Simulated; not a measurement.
Run this with the program through its Python package and show what comes out.

Script `srzn5_ecut.py`:
```python
import argparse

import dft as az
import numpy as np
import pandas as pd

parser = argparse.ArgumentParser(description="Convergence of SrZn5 with the plane-wave cutoff.")
parser.add_argument("--filling", required=True, help="how the bands are filled")
parser.add_argument("--width-ev", type=float, default=0.1, help="smearing width (eV)")
parser.add_argument("--kgrid", type=int, nargs=3, required=True, help="k-point sampling")
parser.add_argument("--functional", required=True, help="exchange-correlation functional")
args = parser.parse_args()

vectors = np.array([
    [5.48629, 0.0, 0.0],
    [-2.74315, 4.75127, 0.0],
    [0.0, 0.0, 4.19856],
])
crystal = (
    az.Lattice.of(vectors)
    .atom("Sr", (0.0, 0.0, 0.0))
    .atom("Zn", (2 / 3, 1 / 3, 0.0))
    .atom("Zn", (0.5, 0.0, 0.5))
    .atom("Zn", (0.5, 0.5, 0.5))
    .atom("Zn", (0.0, 0.5, 0.5))
    .atom("Zn", (1 / 3, 2 / 3, 0.0))
)

setup = (
    crystal.calculation()
    .occupations(args.filling, width=args.width_ev)
    .kpoints(*args.kgrid, center="gamma")
    .functional(args.functional)
)

rows = []
for value in [300, 375, 450, 525, 600, 675]:
    rep = setup.basis(value).run(threads=1).report
    rows.append((value, rep["free_energy_ev"] / len(rep["lattice"]["sites"]), rep["n_iterations"], rep["n_pw"]))

table = pd.DataFrame(rows, columns=["cutoff (eV)", "F/atom (eV)", "iterations", "plane waves"])
print(table.round(5).to_string(index=False))

for row in rows[:-1]:
    shift = 1000 * (row[1] - rows[-1][1])
    print(f"{row[0]}: {shift:+.2f} meV/atom" + ("  (within 1 meV)" if abs(shift) < 1 else ""))
```

```console
$ python srzn5_ecut.py --filling Fermi-Dirac --kgrid 5 5 6 --functional pbe
DeckWarning: basis.ecutwfc = 300 eV is below the records' recommended 420 eV, and the density's cutoff is lower with it unless basis.ecutrho_ratio is high enough to keep the records' density cutoff: compare with a run at a higher cutoff
DeckWarning: basis.ecutwfc = 375 eV is below the records' recommended 420 eV, and the density's cutoff is lower with it unless basis.ecutrho_ratio is high enough to keep the records' density cutoff: compare with a run at a higher cutoff
 cutoff (eV)  F/atom (eV)  iterations  plane waves
         300  -3356.66632           8         1313
         375  -3356.76170           8         1783
         450  -3356.76396           8         2355
         525  -3356.76463           8         2997
         600  -3356.76472           8         3641
         675  -3356.76476           8         4343
300: +98.44 meV/atom
375: +3.06 meV/atom
450: +0.80 meV/atom  (within 1 meV)
525: +0.13 meV/atom  (within 1 meV)
600: +0.05 meV/atom  (within 1 meV)
```
(Warnings from the package without file and line.)

From 450 eV on it stays within 1 meV an atom of the value at 675 eV; the first row (300 eV) is off by 98.4 meV and the last but one by 0.05 meV. The energy falls steadily, as expected when plane waves are added. The last run costs about 2.9 times the first.

Reading the output:
- For a metal this k-point mesh is coarse: on a finer one energies can move by several to tens of meV an atom and pressures by half a GPa or more, differences at one mesh by less.
- The structure comes from a database of computed cells and needn't be a stable or known phase.
- Shifts are counted from the last row, which is itself no proven limit.
- It ran for 36 s on 1 thread of Arm Neoverse V2, on a shared host, peak memory 0.58 GiB.
